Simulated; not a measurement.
# FeAgO2: how the settings move a single-point run

Aim: see which settings change the result for FeAgO2, by how much, and at what cost.

Computed with an electronic-structure code (reference: DFT, LDA, PAW with the program's default frozen-core files, scalar-relativistic, unless a step's input says otherwise).

## Step 1: The starting structure

It takes space group R-3m (No. 166, trigonal). Conventional cell: a = 2.821 Å, b = 2.821 Å, c = 17.257 Å, α = 90.00°, β = 90.00°, γ = 120.00°. Around Fe (site symmetry -3m) lie 6 O at 1.89 Å. Ag (site symmetry -3m) is surrounded by 2 O at 1.92 Å. O (site symmetry 3m) has 3 Fe at 1.89 Å and 1 Ag at 1.92 Å as nearest neighbours.

As a file:

```
CELL_PARAMETERS angstrom
1.41063 0.81442 5.75248
-1.41063 0.81442 5.75248
0.00000 -1.62885 5.75248
ATOMIC_POSITIONS crystal
Fe 0.50000 0.50000 0.50000
Ag 0.00000 0.00000 0.00000
O 0.11120 0.11120 0.11120
O 0.88880 0.88880 0.88880
```

## Step 2: Reference

input.yaml

```yaml
crystal:
  lattice:
    - [1.4106252624, 0.8144248749, 5.7524757612]
    - [-1.4106252624, 0.8144248749, 5.7524757612]
    - [0.0, -1.62884975, 5.7524757612]
  atoms:
    - { symbol: Fe, position: [0.5, 0.5, 0.5], spin: 3.0 }
    - { symbol: Ag, position: [0.0, 0.0, 0.0] }
    - { symbol: O, position: [0.1112, 0.1112, 0.1112] }
    - { symbol: O, position: [0.8888, 0.8888, 0.8888] }
magnetization:
  spin_polarized: true
kpoints:
  mp_grid: { grid: [11, 11, 11] }
scf:
  occupations: { method: fermi_dirac, width: 0.05 }
  lower_state_search: "off"
hamiltonian:
  xc: lda
  pseudopotentials: { kind: paw }
output:
  forces: true
  stress: true
  eigenvalues: true
  populations: true
```

Started as:

```bash
dft run input.yaml --threads 2 --pin off --max-ram 6144MiB --backend cpu --events-out ev --progress --plain --runs-dir out
```

The main lines of its log:

```text
[...]
Basis set: ecut = 420 eV, 775 PW (Γ), FFT grids on a1−a3, a2−a3, a3
[...]
Magnetic group: BNS 166.97 (UNI 1327), of the structure as read, at distance tolerance 3.4e-5 Å
k-points: 146 of 1331
[...]
SCF iter   1: F=—  HF=-12987.781944 eV  |F-HF|=—  |Δ(HF+E_count)|=         —  Δρ=1.57e-1 (↑6.57e-2 ↓1.57e-1)  dr2=9.84e0  dr2_m=2.72e0  M=1.200 μB ∫|m|=1.466 μB  β_m=0.30  ethr=3.10e-3  ⟨swp⟩=5.6  Hψ=30879  notcnv=0
preconditioner: auto → Kerker (q_TF=auto, 2.807 Å⁻¹)  [metal: Δε(μ)=0.012 eV  Ē_g=12.296 eV  σ=0.050 eV  W_gap=0.06  n_scr=16 (ndim 8)  ℏωp=32.8 eV  f_vac=0.000  D(μ)=3.68/eV (n_scr^D=42)]
[...]
SCF iter   2: F=—  HF=-12986.740716 eV  |F-HF|=—  |Δ(HF+E_count)|=    1.04e0  Δρ=8.25e-2 (↑8.25e-2 ↓3.40e-2)  dr2=2.16e0  dr2_m=8.04e-1  M=1.952 μB ∫|m|=2.059 μB  β_m=0.30  ethr=3.10e-3  ⟨swp⟩=3.0  Hψ=18892  notcnv=0  defer=319
[...]
SCF iter  13: F=—  HF=-12986.952134 eV  |F-HF|=—  |Δ(HF+E_count)|=   2.11e-7  Δρ=1.93e-5 (↑1.93e-5 ↓8.85e-6)  dr2=1.51e-7  dr2_m=3.35e-8  M=1.000 μB ∫|m|=1.019 μB  β_m=0.88  ethr=5.18e-9  ⟨swp⟩=1.5  Hψ=8849  notcnv=0  defer=239
SCF iter  14: F=-12986.952134 eV  HF=-12986.952134 eV  |F-HF|=5.30e-9  |Δ(HF+E_count)|=   1.12e-8  Δρ=2.71e-6 (↑2.71e-6 ↓2.56e-6)  dr2=9.79e-9  dr2_m=7.03e-10  M=1.000 μB ∫|m|=1.019 μB  ethr=2.13e-10  ⟨swp⟩=8.1  Hψ=31915  notcnv=0
[...]
SCF converged after 14 iterations
Magnetization: 0.9998 μB (23.9999 up, 23.0001 down)
[...]
Free energy (F): -12986.952134 eV
[...]
E sigma→0 (E₀):  -12986.936977 eV
[...]
Fermi energy:    16.160729 eV
[...]
  P = ⅓ Tr σ = 14.3259 GPa (143.259 kbar)
[...]
```

It took 16 s on 2 threads of Arm Neoverse V1, shared host; peak memory 0.51 GiB.

## Step 3: Changed: lower_state_search light, chi_scale 0.0

input.yaml, as its differences from that of step 2:

```diff
@@ -16,3 +16,4 @@
   occupations: { method: fermi_dirac, width: 0.05 }
-  lower_state_search: "off"
+  lower_state_search: light
+  initial_density: { chi_scale: 0.0 }
 hamiltonian:
@@ -25 +26,5 @@
   populations: true
+  write_density: true
+  write_potential: true
+  elf: true
+  volumetric_format: npy
```

Started as:

```bash
dft run input.yaml --threads 2 --pin off --max-ram 6144MiB --backend cpu --events-out ev --progress --plain --runs-dir out
```

Standard output:

```text
basis.fft_grid_basis auto: the FFT boxes are laid along the combinations [[1, -1, 0], [0, 1, 0], [0, -1, 1]] of the cell's own vectors, 2.821, 5.979 and 2.821 Å long. The dense box has 20×40×20 points. Along the cell's own vectors, as sized, it would have 40×40×40, 4.00 times as many. Of the 12 symmetry operations that the crystal satisfies within crystal.symmetry.tolerance (time reversal apart; of a slab, those that keep its plane) the dense box along the cell's own vectors carries 12, and the one as laid loses 8 of those. basis.fft_grid_basis: typed keeps the cell's own vectors: state it where this run's energies or levels are differenced outside the engine with another run's, or held beside a run that keeps those vectors. Those combinations have planes normal to reciprocal vector 3, as the cell's own vectors have. Each planar average written beside output.write_density, output.write_potential has a row for each plane of the box: 20. The volumetric files lie along those combinations, not along the cell's own vectors: a cube or XSF file states them, and fields.json those of NumPy files.
Engine: dft
Pseudopotentials: kind: paw
Pseudopotential: Fe, paw, valence charge 16, recommended cutoff 420 eV (normal)
Pseudopotential: Ag, paw, valence charge 19, recommended cutoff 420 eV (normal)
Pseudopotential: O, paw, valence charge 6, recommended cutoff 420 eV (normal)
Functional definition: SPW92
  exchange = slater_x
  correlation = pw_c
Crystal: 4 atoms, lattice volume = 39.652 Å³
Basis set: ecut = 420 eV, 775 PW (Γ), FFT grids on a1−a2, a2, −a2+a3
Bands: 30, of which v1, the nominal top of the filled ones, is band 24 counted from 1 (23 counted from 0)
Symmetry: 12 space group operations
Space group: R-3m (ITA 166), of the structure as read, at distance tolerance 3.4e-5 Å
Magnetic group: BNS 166.97 (UNI 1327), of the structure as read, at distance tolerance 3.4e-5 Å
k-points: 146 of 1331
Non-local potential: Fe, projectors of the file, l = 0: 3, l = 1: 2, l = 2: 3, l = 3: 1
Non-local potential: Ag, projectors of the file, l = 0: 3, l = 1: 2, l = 2: 2, l = 3: 1
Non-local potential: O, projectors of the file, l = 0: 2, l = 1: 2, l = 2: 1
PAW form: soft (Blöchl's): semilocal exchange-correlation on the pseudo side does not see the compensation charge
PAW frozen core: Fe, regenerated for the run's functional, and the local potential with it (the file was generated under x = pbe(κ = 0.804, μ = 0.2195149727645171), c = pbe(β = 0.06672455060314922))
PAW frozen core: Ag, regenerated for the run's functional, and the local potential with it (the file was generated under x = pbe(κ = 0.804, μ = 0.2195149727645171), c = pbe(β = 0.06672455060314922))
PAW frozen core: O, regenerated for the run's functional, and the local potential with it (the file was generated under x = pbe(κ = 0.804, μ = 0.2195149727645171), c = pbe(β = 0.06672455060314922))
PAW one-centre angular grid: Fe, 590 points (default); XC on 64 Gauss nodes
PAW one-centre angular grid: Ag, 590 points (default); XC on 64 Gauss nodes
PAW one-centre angular grid: O, 110 points (default); XC on 64 Gauss nodes
Initial density: superposition of atomic densities (chi_scale 0, normalization cell)
Starting moments: Σ|m| = 3 μB on 1 of 4 sites
Initial wavefunctions: pseudopotential atomic-orbital guess
Functional: x = slater, c = lda
SCF iter   1: F=—  HF=-12989.524750 eV  |F-HF|=—  |Δ(HF+E_count)|=         —  Δρ=1.12e-1 (↑1.06e-1 ↓1.12e-1)  dr2=1.79e1  dr2_m=8.70e-1  M=3.592 μB ∫|m|=3.607 μB  β_m=0.30  ethr=3.10e-3  ⟨swp⟩=5.5  Hψ=30559  notcnv=0
Mixer restart at iter 1: flushing history
preconditioner: auto → Kerker (q_TF=auto, 2.807 Å⁻¹)  [metal: Δε(μ)=0.003 eV  Ē_g=12.807 eV  σ=0.050 eV  W_gap=0.01  n_scr=16 (ndim 8)  ℏωp=32.8 eV  f_vac=0.000  D(μ)=3.81/eV (n_scr^D=42)]
spin=Collinear: Kerker preconditioning applied to the charge; magnetization (m = ρ↑ − ρ↓) channel mixes plain (no charge-response kernel on spin).
SCF iter   2: F=—  HF=-12987.661077 eV  |F-HF|=—  |Δ(HF+E_count)|=    1.86e0  Δρ=1.49e-1 (↑1.49e-1 ↓1.21e-1)  dr2=3.40e0  dr2_m=5.75e0  M=1.000 μB ∫|m|=1.089 μB  β_m=0.27  ethr=3.10e-3  ⟨swp⟩=2.7  Hψ=17537  notcnv=0  defer=201
SCF iter   3: F=—  HF=-12987.377031 eV  |F-HF|=—  |Δ(HF+E_count)|=   2.84e-1  Δρ=1.15e-1 (↑1.15e-1 ↓1.08e-1)  dr2=2.40e0  dr2_m=4.02e0  M=0.954 μB ∫|m|=0.999 μB  β_m=0.33  ethr=3.10e-3  ⟨swp⟩=2.0  Hψ=12529  notcnv=0  defer=178
SCF iter   4: F=—  HF=-12987.374540 eV  |F-HF|=—  |Δ(HF+E_count)|=   2.49e-3  Δρ=7.51e-2 (↑7.51e-2 ↓4.98e-2)  dr2=1.42e0  dr2_m=1.17e0  M=0.998 μB ∫|m|=1.036 μB  β_m=0.51  ethr=3.10e-3  ⟨swp⟩=2.4  Hψ=11732  notcnv=0  defer=190
SCF iter   5: F=—  HF=-12987.051551 eV  |F-HF|=—  |Δ(HF+E_count)|=   3.23e-1  Δρ=1.42e-2 (↑1.42e-2 ↓6.85e-3)  dr2=5.33e-1  dr2_m=1.49e-2  M=0.972 μB ∫|m|=0.983 μB  β_m=0.56  ethr=3.02e-3  ⟨swp⟩=2.1  Hψ=12570  notcnv=0  defer=283
SCF iter   6: F=—  HF=-12986.944910 eV  |F-HF|=—  |Δ(HF+E_count)|=   1.07e-1  Δρ=1.60e-2 (↑1.37e-2 ↓1.60e-2)  dr2=1.11e-1  dr2_m=6.83e-2  M=0.995 μB ∫|m|=1.007 μB  β_m=0.77  ethr=1.13e-3  ⟨swp⟩=2.0  Hψ=11847  notcnv=0  defer=385
SCF iter   7: F=—  HF=-12986.949424 eV  |F-HF|=—  |Δ(HF+E_count)|=   4.51e-3  Δρ=1.96e-2 (↑1.21e-2 ↓1.96e-2)  dr2=3.81e-2  dr2_m=8.47e-2  M=1.000 μB ∫|m|=1.014 μB  β_m=0.89  ethr=2.36e-4  ⟨swp⟩=2.5  Hψ=12365  notcnv=0  defer=395
SCF iter   8: F=—  HF=-12986.952441 eV  |F-HF|=—  |Δ(HF+E_count)|=   3.02e-3  Δρ=6.06e-3 (↑6.06e-3 ↓3.17e-3)  dr2=5.12e-3  dr2_m=7.19e-3  M=1.000 μB ∫|m|=1.017 μB  β_m=0.94  ethr=8.11e-5  ⟨swp⟩=2.5  Hψ=15233  notcnv=0  defer=386
SCF iter   9: F=—  HF=-12986.952864 eV  |F-HF|=—  |Δ(HF+E_count)|=   4.23e-4  Δρ=4.34e-3 (↑4.34e-3 ↓2.74e-3)  dr2=1.70e-3  dr2_m=4.27e-3  M=1.000 μB ∫|m|=1.018 μB  β_m=0.97  ethr=1.09e-5  ⟨swp⟩=2.0  Hψ=10525  notcnv=0  defer=383
SCF iter  10: F=—  HF=-12986.952168 eV  |F-HF|=—  |Δ(HF+E_count)|=   6.96e-4  Δρ=8.60e-4 (↑5.34e-4 ↓8.60e-4)  dr2=7.58e-4  dr2_m=1.37e-5  M=1.000 μB ∫|m|=1.019 μB  β_m=0.98  ethr=3.63e-6  ⟨swp⟩=1.8  Hψ=10002  notcnv=0  defer=383
SCF iter  11: F=—  HF=-12986.952136 eV  |F-HF|=—  |Δ(HF+E_count)|=   3.16e-5  Δρ=1.76e-4 (↑1.57e-4 ↓1.76e-4)  dr2=1.44e-5  dr2_m=6.83e-6  M=1.000 μB ∫|m|=1.019 μB  β_m=0.90  ethr=1.61e-6  ⟨swp⟩=2.0  Hψ=9880  notcnv=0  defer=383
SCF iter  12: F=—  HF=-12986.952134 eV  |F-HF|=—  |Δ(HF+E_count)|=   2.36e-6  Δρ=3.46e-5 (↑3.46e-5 ↓3.05e-5)  dr2=8.09e-7  dr2_m=8.85e-8  M=1.000 μB ∫|m|=1.019 μB  β_m=0.90  ethr=3.07e-8  ⟨swp⟩=2.0  Hψ=14835  notcnv=0  defer=383
SCF iter  13: F=—  HF=-12986.952134 eV  |F-HF|=—  |Δ(HF+E_count)|=   3.68e-8  Δρ=1.96e-5 (↑1.49e-5 ↓1.96e-5)  dr2=4.50e-7  dr2_m=5.55e-9  M=1.000 μB ∫|m|=1.019 μB  β_m=0.94  ethr=1.72e-9  ⟨swp⟩=2.0  Hψ=15076  notcnv=0  defer=383
SCF iter  14: F=—  HF=-12986.952134 eV  |F-HF|=—  |Δ(HF+E_count)|=   3.17e-8  Δρ=9.84e-6 (↑7.30e-6 ↓9.84e-6)  dr2=1.26e-7  dr2_m=1.09e-9  M=1.000 μB ∫|m|=1.019 μB  β_m=0.89  ethr=9.58e-10  ⟨swp⟩=3.0  Hψ=15541  notcnv=0  defer=383
SCF iter  15: F=-12986.952134 eV  HF=-12986.952134 eV  |F-HF|=6.44e-9  |Δ(HF+E_count)|=   1.96e-8  Δρ=3.04e-6 (↑3.04e-6 ↓2.61e-6)  dr2=1.11e-8  dr2_m=1.10e-10  M=1.000 μB ∫|m|=1.019 μB  ethr=2.13e-10  ⟨swp⟩=11.3  Hψ=53700  notcnv=0
SCF 1 converged in 15 iterations: F = -12986.952134 eV  dr2 = 1.11e-8
SCF converged after 15 iterations
Magnetization: 0.9998 μB (23.9999 up, 23.0001 down)
Absolute magnetization: 1.0200 μB (∫|ρ↑−ρ↓|, with the PAW one-centre terms)
Spin contamination: 0.0077 ħ² per cell (⟨S²⟩ above its minimum at these occupations)
Per-site moments (μB) at R_I (Å): [(0.8515524411048134, 0.7793309845102632), (0.010588117644704147, 0.7915981894987321), (0.018007811274767055, 0.7793309845102635), (0.01800781127476705, 0.7793309845102632)]
Free energy (F): -12986.952134 eV
Harris-Foulkes:  -12986.952134 eV  (|F-HF|=6.44e-9)
Internal energy: -12986.921820 eV  (E = F + TS)
E sigma→0 (E₀):  -12986.936977 eV
Entropy (-TS):   -0.030314 eV (-7.578 meV/atom)
Fermi energy:    16.160727 eV
--- Per-component energies (eV) ---
  E_band       = -461.500128
  E_kinetic    = 1232.640800
  E_local      = -5154.635863  (includes V_loc(G=0)·N_el)
  E_nonlocal   = 409.366222
  E_hartree    = 2202.840886
  E_xc         = -447.337657
  E_vxc        = -574.682319  (∫ρ·V_xc dr)
  E_paw        = -5367.556264  (= ΣΔE_a)
  E_vpaw       = -779.880214  (= ΣTr[D̂ρ^β])
  E_aug_tail   = 0.006275  (compensation charges beyond the density's cutoff)
  E_ewald      = -5863.566405
  E_core_change = 1.320186  (= ΣΔE_core)
  E_smearing   = -0.030314  (= −TS)
  E_closure    = 0.000000  (closes the sum)
  Σ components = -12986.952134   (vs F -12986.952134, Δ=0.00e0)
--- Forces (eV/Å), atoms counted from 1 ---
  atom   1  Fe    -0.00000000     0.00000000     0.00000000
  atom   2  Ag     0.00000000     0.00000000     0.00000000
  atom   3  O      0.00000000    -0.00000000     1.73857000
  atom   4  O      0.00000000     0.00000000    -1.73857000
  max |Σ_I F_I| component: 2.22e-16 eV/Å
--- Stress (GPa, compression-positive) ---
        2.671252       0.000000       0.000000
        0.000000       2.671252      -0.000000
        0.000000      -0.000000      37.633677
  P = ⅓ Tr σ = 14.3254 GPa (143.254 kbar)
--- Band table (eV; the first three rows and the last of 292) ---
  k-point 0 ↑: bands = ["-76.1891", "-71.1791", "-39.9116", "-39.5952", "-39.5952", "-37.6420", "-37.6420", "-37.5548", "-5.3962", "-3.3140", "6.2474", "9.1096", "9.1191", "9.1191", "11.0550", "11.0550", "11.4164", "12.2235", "12.2235", "12.7170", "12.7170", "14.3751", "14.3751", "14.7817", "18.2216", "18.2216", "18.4196", "21.8269", "25.2443", "27.9195"]
  k-point 1 ↑: bands = ["-76.1878", "-71.1780", "-39.9100", "-39.6084", "-39.5985", "-37.6526", "-37.6444", "-37.5530", "-5.2915", "-3.3135", "6.3533", "8.8519", "9.1687", "9.2921", "10.9726", "11.1806", "11.6025", "12.1094", "12.1502", "12.2510", "12.5668", "14.5199", "14.6146", "14.8257", "17.9700", "18.1480", "18.5401", "22.2489", "25.4753", "28.2956"]
  k-point 2 ↑: bands = ["-76.1844", "-71.1750", "-39.9057", "-39.6438", "-39.6074", "-37.6811", "-37.6509", "-37.5483", "-4.9984", "-3.3159", "6.6395", "8.3675", "9.3026", "9.6714", "10.6892", "11.2668", "11.4779", "11.7182", "11.7263", "12.3603", "12.5152", "14.6474", "14.9861", "15.0125", "17.5252", "17.9819", "18.7526", "23.2280", "26.0858", "29.2090"]
  k-point 145 ↓: bands = ["-76.1780", "-70.1529", "-39.8939", "-39.6015", "-39.5916", "-36.6545", "-36.6458", "-36.5711", "-4.9917", "-3.6549", "8.1192", "8.6113", "9.1851", "9.6842", "10.3231", "10.7798", "11.0036", "11.0073", "11.1995", "13.5634", "13.7210", "15.3527", "15.4786", "16.3869", "18.1603", "18.4273", "19.6059", "21.3816", "25.3820", "28.6275"]
--- Löwdin populations: 4 sites ---
  site symbol       q [e]    m [muB]
     0     Fe     15.0905     0.9300
     1     Ag     18.4353     0.0136
     2      O      6.6457     0.0289
     3      O      6.6457     0.0289
  spilling = 0.003888 (of n_electrons = 47.000000)
```

It took 19 s on 2 threads of Arm Neoverse V1, shared host; peak memory 0.53 GiB.

The changed input (search for lower states and start) leaves the energy the same to the digits printed.

## Step 4: Comparison

| run | ending | energy change | pressure (GPa) | abs. moment (μB) | force (eV/Å) | cycles | time |
| --- | --- | --- | --- | --- | --- | --- | --- |
| reference | converged | 0 | 14.3 | 1.02 | 1.74 | 14 | 16 s |
| 1: lower_state_search light, chi_scale 0.0 | converged | 0.0 meV/atom | 14.3 | 1.02 | 1.74 | 15 | 19 s |

Times don't compare one to one where runs were asked for different outputs or read a saved state (see the inputs); cycles may leave out searches for a lower state.

Residual by cycle in the longest SCF loop of each run; runs are numbered as in the table. The quantity is the density residual dr2, in eV.

| cycle | reference | run 1 |
| --- | --- | --- |
| 1 | 9.84 | 17.9 |
| 2 | 2.16 | 3.4 |
| 4 | 0.264 | 1.42 |
| 5 | 0.0941 | 0.533 |
| 6 | 0.012 | 0.111 |
| 7 | 0.00478 | 0.0381 |
| 9 | 1.3e-4 | 0.0017 |
| 10 | 9.9e-5 | 7.6e-4 |
| 11 | 7.5e-6 | 1.4e-5 |
| 12 | 2.4e-6 | 8.1e-7 |
| 14 | 9.8e-9 | 1.3e-7 |
| 15 | - | 1.1e-8 |

What this shows: The changed input (search for lower states and start) leaves the energy the same to the digits printed. The structure is not at rest: the sound run finds 14 GPa, so these are no properties of the relaxed crystal. 
